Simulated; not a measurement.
Computed with an electronic-structure code, DFT PBE, scalar-relativistic, plane waves, PAW. Settings: cutoff 420 eV, Γ-centred meshes spaced at most about 0.3 Å⁻¹, and about 0.25 Å⁻¹ or finer for metals (2π included), Gaussian smearing. No spin polarisation.

These are static total energies at zero pressure.

Question: Order these relaxed structures of Sn₂Ir by energy, lowest first, with the energy over the lowest of them.
A.

```
CELL_PARAMETERS angstrom
4.99022 0.00000 0.00000
-2.49511 4.32166 0.00000
0.00000 0.00000 2.96430
ATOMIC_POSITIONS crystal
Sn 0.33333 0.66667 0.50000
Sn 0.66667 0.33333 0.50000
Ir 0.00000 0.00000 0.00000
```

B.

```
CELL_PARAMETERS angstrom
5.78733 0.00000 0.00000
0.00000 5.78733 0.00000
0.00000 0.00000 5.78733
ATOMIC_POSITIONS crystal
Sn 0.25000 0.25000 0.25000
Sn 0.25000 0.75000 0.75000
Sn 0.75000 0.75000 0.25000
Sn 0.75000 0.25000 0.75000
Ir 0.00000 0.00000 0.00000
Ir 0.50000 0.50000 0.50000
```

C.

```
CELL_PARAMETERS angstrom
4.45621 0.00000 0.00000
0.00000 4.45621 0.00000
0.00000 0.00000 3.44952
ATOMIC_POSITIONS crystal
Sn 0.00000 0.50000 0.50000
Sn 0.50000 0.00000 0.50000
Ir 0.00000 0.00000 0.00000
```

D.

```
CELL_PARAMETERS angstrom
-2.53386 2.53386 6.69597
2.53386 -2.53386 6.69597
2.53386 2.53386 -6.69597
ATOMIC_POSITIONS crystal
Sn 0.20474 0.20474 0.00000
Sn 0.95474 0.45474 0.50000
Sn 0.54526 0.04526 0.50000
Sn 0.79526 0.79526 0.00000
Ir 0.00000 0.00000 0.00000
Ir 0.75000 0.25000 0.50000
```

E.

```
CELL_PARAMETERS angstrom
0.00000 3.21796 3.21796
3.21796 0.00000 3.21796
3.21796 3.21796 0.00000
ATOMIC_POSITIONS crystal
Sn 0.25000 0.25000 0.25000
Sn 0.75000 0.75000 0.75000
Ir 0.00000 0.00000 0.00000
```

Answer: E (0 meV/atom), D (227 meV/atom), C (394 meV/atom), B (648 meV/atom), A (912 meV/atom). Forms: E fluorite type, Fm-3m; D anatase type, I4_1/amd; C P4/mmm; B cuprite type, Pn-3m; A P6/mmm. Counting all near atoms (those within 1.25 times the shortest distance at each site; a plus sign parts nearer from farther groups): E has Sn 4+6, Ir 8; D has Sn 3, Ir 6; C has Sn 4+6, Ir 8+2; B has Sn 2, Ir 4; A has Sn 11, Ir 14. Origin: A, B, C and D, invented; E, reached from a cell as deposited in COD, among other starts. Shaken at random and relaxed again, C came back. Shaken at random and relaxed again, E came back.

Spin–orbit coupling, which can matter for Ir, is left out. Cells without such a test can be saddle points. Some types were kept out of the candidates beforehand, so the set may lack a known form.
